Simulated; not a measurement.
# K2Te: what changed settings do, part 2 of 2

The task: vary one input for K2Te at random, run each variation, and where one fails, undo its changes one group at a time.

DFT PBE, scalar-relativistic, plane waves, PAW for the reference; the trials change it, as their inputs show.

These settings were drawn at random to show what each does; none of the numbers is a converged property of the crystal.

The input of step 2, to which the differences refer:

```yaml
crystal:
  lattice:
    - [0.0, 4.0911879659, 4.0911879659]
    - [4.0911879659, 0.0, 4.0911879659]
    - [4.0911879659, 4.0911879659, 0.0]
  atoms:
    - { symbol: K, position: [0.75, 0.75, 0.75] }
    - { symbol: K, position: [0.25, 0.25, 0.25] }
    - { symbol: Te, position: [0.0, 0.0, 0.0] }
basis:
  ecutwfc: 420
kpoints:
  mp_grid: { grid: [4, 4, 4] }
hamiltonian:
  xc: pbe
scf:
  occupations: { method: gaussian, width: 0.1 }
output:
  forces: true
  stress: true
  eigenvalues: true
```

### Step 9. Trial 5, with the dispersion correction set back

Contents of input.yaml:

```yaml
crystal:
  lattice:
    - [0.0, 4.0911879659, 4.0911879659]
    - [4.0911879659, 0.0, 4.0911879659]
    - [4.0911879659, 4.0911879659, 0.0]
  atoms:
    - { symbol: K, position: [0.75, 0.75, 0.75] }
    - { symbol: K, position: [0.25, 0.25, 0.25] }
    - { symbol: Te, position: [0.0, 0.0, 0.0] }
basis:
  ecutwfc: 420
  ecutrho_ratio: 3
kpoints:
  mp_grid: { grid: [3, 1, 1], shift: [0.5, 0.5, 0.5] }
hamiltonian:
  xc: pbe
scf:
  occupations: { method: gaussian, width: 0.1 }
  n_extra_bands: 8
  convergence: { dr2_threshold: "1e-10 eV" }
  max_iter: 84
output:
  forces: true
  stress: true
  eigenvalues: true
```

Run with:

```sh
> dft run input.yaml --threads 1 --pin off --max-ram 1331MiB --backend cpu --events-out ev --progress --plain --runs-dir out
```

What it wrote, shortened:

```text
Warning: basis.ecutrho_ratio = 3 (ecutrho = 1260 eV) is below the records' recommended 1680 eV
Warning: crystal.symmetry: narrowed to the stabiliser of the k-point mesh — unitary ops 48 → 4; excluded 44 operations that carry a point of the 3×1×1 mesh (shift [0.5, 0.5, 0.5]) off the mesh (the run samples exactly the mesh kpoints.mp_grid names, as under crystal.symmetry.detect: [...]
settings of this run that can trade accuracy for cost: basis.ecutrho_ratio < 4. Do not mix this run's numbers with those of runs without the same settings; the input reference describes each key
Warning: RAYON_NUM_THREADS=1 ignored (pool sized by the plan → 1); use --threads N
scf.n_extra_bands = 8 over 17 filled bands (N_el = 34.0): the run solves 25 bands
[...]
Pseudopotentials: kind: paw
Pseudopotential: K, paw, valence charge 9, recommended cutoff 420 eV (normal), K.paw
Pseudopotential: Te, paw, valence charge 16, recommended cutoff 420 eV (normal), Te.paw
Functional definition: PBE
[...]
Crystal: 3 atoms, lattice volume = 136.955 Å³
[...]
Bands: 25, of which v1, the nominal top of the filled ones, is band 17 counted from 1 (16 counted from 0)
Symmetry: 4 space group operations
k-points: 2 of 3
[...]
SCF iter   1: F=—  HF=-10058.706041 eV  |F-HF|=—  |Δ(HF+E_count)|=         —  Δρ=4.78e-3  dr2=4.04e-2  ethr=1.77e-3  ⟨swp⟩=7.5  Hψ=274  notcnv=0
[...]
SCF iter   9: F=-10058.718021 eV  HF=-10058.718021 eV  |F-HF|=5.46e-12  |Δ(HF+E_count)|=  3.06e-10  Δρ=1.01e-7  dr2=1.21e-11  ethr=1.00e-12  ⟨swp⟩=11.0  Hψ=247  notcnv=0
[...]
SCF converged after 9 iterations
Free energy (F): -10058.718021 eV
[...]
E sigma→0 (E₀):  -10058.718021 eV
Fermi energy:    4.235426 eV
[...]
--- Forces (eV/Å), atoms counted from 1 ---
  atom   1  K     -0.16756151    -0.17993611    -0.17993611
  atom   2  K      0.16756151     0.17993611     0.17993611
  atom   3  Te     0.00000000    -0.00000000     0.00000000
[...]
--- Stress (GPa, compression-positive) ---
       -0.598159      -0.029759      -0.029759
       -0.029759       1.156606      -0.147409
       -0.029759      -0.147409       1.156606
  P = ⅓ Tr σ = 0.5717 GPa (5.717 kbar)
--- Band table (eV) ---
[... band rows left out ...]
[...]
settings of this run that can trade accuracy for cost: basis.ecutrho_ratio < 4. Do not mix this run's numbers with those of runs without the same settings; the input reference describes each key
```

Run time: 5.7 s. Hardware: 1 thread of an x86-64 CPU, shared host; peak memory 0.33 GiB.

The run converges in 9 SCF iterations on 2 irreducible k-points: energy 28.7 meV per atom below the reference, pressure 0.57 GPa, largest force 0.305 eV/Å, gap between the k-points 3.39 eV. It warns that the density cutoff lies under the recommended one; that the mesh lowers the symmetry.

### Step 10. Trial 6

Contents of input.yaml:

```yaml
crystal:
  lattice:
    - [0.0, 3.6803847824, 3.6803847824]
    - [3.6803847824, 0.0, 3.6803847824]
    - [3.6803847824, 3.6803847824, 0.0]
  atoms:
    - { symbol: K, position: [0.75, 0.75, 0.75] }
    - { symbol: K, position: [0.25, 0.25, 0.25] }
    - { symbol: Te, position: [0.0, 0.0, 0.0] }
basis:
  ecutwfc: 420
kpoints:
  mp_grid: { kspacing: 0.66 }
hamiltonian:
  xc: lda
scf:
  occupations: { method: gaussian, width: 0.1 }
output:
  forces: true
  stress: true
  eigenvalues: true
```

Run with:

```sh
> dft run input.yaml --threads 1 --pin off --max-ram 1331MiB --backend cpu --events-out ev --progress --plain --runs-dir out
```

What it wrote, shortened:

```text
Warning: RAYON_NUM_THREADS=1 ignored (pool sized by the plan → 1); use --threads N
[...]
Pseudopotentials: kind: paw
Pseudopotential: K, paw, valence charge 9, recommended cutoff 420 eV (normal), K.paw
Pseudopotential: Te, paw, valence charge 16, recommended cutoff 420 eV (normal), Te.paw
Functional definition: SPW92
[...]
Crystal: 3 atoms, lattice volume = 99.703 Å³
Basis set: ecut = 420 eV, 1917 PW (Γ)
Bands: 21, of which v1, the nominal top of the filled ones, is band 17 counted from 1 (16 counted from 0)
Symmetry: 48 space group operations
Space group: Fm-3m (ITA 225), of the structure as read, at distance tolerance 4.6e-5 Å
k-points: 4 of 27
[...]
SCF iter   1: F=—  HF=-9822.442155 eV  |F-HF|=—  |Δ(HF+E_count)|=         —  Δρ=5.09e-3  dr2=1.19e-2  ethr=1.77e-3  ⟨swp⟩=6.2  Hψ=443  notcnv=0
[...]
SCF iter   6: F=-9822.437037 eV  HF=-9822.437037 eV  |F-HF|=8.69e-10  |Δ(HF+E_count)|=   1.66e-8  Δρ=3.74e-6  dr2=5.89e-9  ethr=2.94e-10  ⟨swp⟩=6.2  Hψ=423  notcnv=0
[...]
SCF converged after 6 iterations
Free energy (F): -9822.437037 eV
[...]
E sigma→0 (E₀):  -9822.437037 eV
Fermi energy:    5.958641 eV
[...]
--- Forces (eV/Å), atoms counted from 1 ---
  atom   1  K      0.00000000    -0.00000000    -0.00000000
  atom   2  K     -0.00000000     0.00000000     0.00000000
  atom   3  Te    -0.00000000     0.00000000    -0.00000000
[...]
--- Stress (GPa, compression-positive) ---
        6.100235      -0.000000       0.000000
       -0.000000       6.100235       0.000000
       -0.000000       0.000000       6.100235
  P = ⅓ Tr σ = 6.1002 GPa (61.002 kbar)
--- Band table (eV) ---
  k-point 0: bands = ["-29.4359", "-29.4359", "-29.4359", "-29.4258", "-29.4258", "-24.1436", "-24.0410", "-8.0023", "-8.0023", "-8.0023", "-7.7282", "-7.7282", "-7.7282", "-4.3110", "4.3200", "4.3200", "4.3200", "7.2784", "9.3908", "9.3908", "12.3274"]
[...]
```

It took 4.6 s on 1 thread of an x86-64 CPU, shared host; peak memory 0.31 GiB.

The run converges in 6 SCF iterations on 4 irreducible k-points: pressure 6.10 GPa, gap between the k-points 2.65 eV.

### Step 11. Trial 7

input.yaml: that of step 2 with these lines changed.

```diff
@@ -11,4 +11,6 @@
   ecutwfc: 420
+  ecutrho_ratio: 2
 kpoints:
-  mp_grid: { grid: [4, 4, 4] }
+  mp_grid: { kspacing: 0.61 }
+  band_path: { path: [[0, 0, 0], [0.5, 0, 0], [0.5, 0.5, 0.5]], npoints: 4 }
 hamiltonian:
@@ -17,2 +19,3 @@
   occupations: { method: gaussian, width: 0.1 }
+  max_iter: 71
 output:
```

Run with:

```sh
> dft run input.yaml --threads 1 --pin off --max-ram 1331MiB --backend cpu --events-out ev --progress --plain --runs-dir out
```

What it wrote, shortened:

```text
Warning: basis.ecutrho_ratio = 2 (ecutrho = 840 eV) is below the records' recommended 1680 eV
settings of this run that can trade accuracy for cost: basis.ecutrho_ratio < 4. Do not mix this run's numbers with those of runs without the same settings; the input reference describes each key
Warning: RAYON_NUM_THREADS=1 ignored (pool sized by the plan → 1); use --threads N
[...]
Pseudopotentials: kind: paw
Pseudopotential: K, paw, valence charge 9, recommended cutoff 420 eV (normal), K.paw
Pseudopotential: Te, paw, valence charge 16, recommended cutoff 420 eV (normal), Te.paw
Functional definition: PBE
[...]
Crystal: 3 atoms, lattice volume = 136.955 Å³
Basis set: ecut = 420 eV, 2685 PW (Γ), exchange–correlation on 72×72×72 points (8 copies of the dense FFT grid, shifted against one another)
Bands: 21, of which v1, the nominal top of the filled ones, is band 17 counted from 1 (16 counted from 0)
Symmetry: 48 space group operations
[...]
SCF iter   6: F=-10058.625653 eV  HF=-10058.625653 eV  |F-HF|=4.37e-8  |Δ(HF+E_count)|=   2.38e-6  Δρ=5.50e-6  dr2=3.53e-8  ethr=2.94e-10  ⟨swp⟩=6.5  Hψ=508  notcnv=0
[...]
NSCF: frozen V_eff on 9 k-points
SCF converged after 6 iterations
Free energy (F): -10058.625653 eV
[...]
E sigma→0 (E₀):  -10058.625653 eV
Fermi energy:    3.616635 eV
[...]
--- Forces (eV/Å), atoms counted from 1 ---
  atom   1  K     -0.00000000    -0.00000000     0.00000000
  atom   2  K     -0.00000000     0.00000000    -0.00000000
  atom   3  Te    -0.00000000    -0.00000000     0.00000000
[...]
--- Stress (GPa, compression-positive) ---
        0.247238      -0.000000      -0.000000
       -0.000000       0.247238       0.000000
       -0.000000       0.000000       0.247238
  P = ⅓ Tr σ = 0.2472 GPa (2.472 kbar)
--- Band table (eV) ---
[... band rows left out ...]
[...]
settings of this run that can trade accuracy for cost: basis.ecutrho_ratio < 4. Do not mix this run's numbers with those of runs without the same settings; the input reference describes each key
```

Wall time 14 s (1 thread of an x86-64 CPU, shared host); peak memory 0.33 GiB.

The run converges in 6 SCF iterations on 4 irreducible k-points: energy 2.09 meV per atom above the reference, pressure 0.25 GPa, gap between the k-points 2.19 eV. It warns that the density cutoff lies under the recommended one.

### Step 12. Summary of the trials

This closing draws on all 2 parts.

| trial | keys drawn | first outcome | set back | last run, energy against the reference (per atom) | its CPU time |
| --- | --- | --- | --- | --- | --- |
| 1 | the dispersion correction, the k-points, the outputs asked, the functional | converged | none | n/a | 2.4 s |
| 2 | the k-points, the task | converged | none | -13.0 meV | 4.6 s |
| 3 | the Hubbard term, the structure, the wavefunction cutoff, the k-points, the mixing, the occupations, the outputs asked, the spin settings | refused | the Hubbard term | 354 meV | 1.6 s |
| 4 | the structure, the occupations, the grid and accuracy keys | converged | none | 7.89 meV | 4.4 s |
| 5 | the band count, the dispersion correction, the SCF limits, the k-points, the density cutoff | refused | the dispersion correction | -28.7 meV | 3.2 s |
| 6 | the structure, the k-points, the functional | converged | none | n/a | 2.3 s |
| 7 | the k-points, the density cutoff, the task | converged | none | 2.09 meV | 7.5 s |

Of the 7 drawn inputs in this table 5 converged at once. Energies (at zero smearing) are compared only where functional, U, dispersion, potentials, charge, fields and number of atoms are the reference's. These settings were drawn at random to show what each does; none of the numbers is a converged property of the crystal.
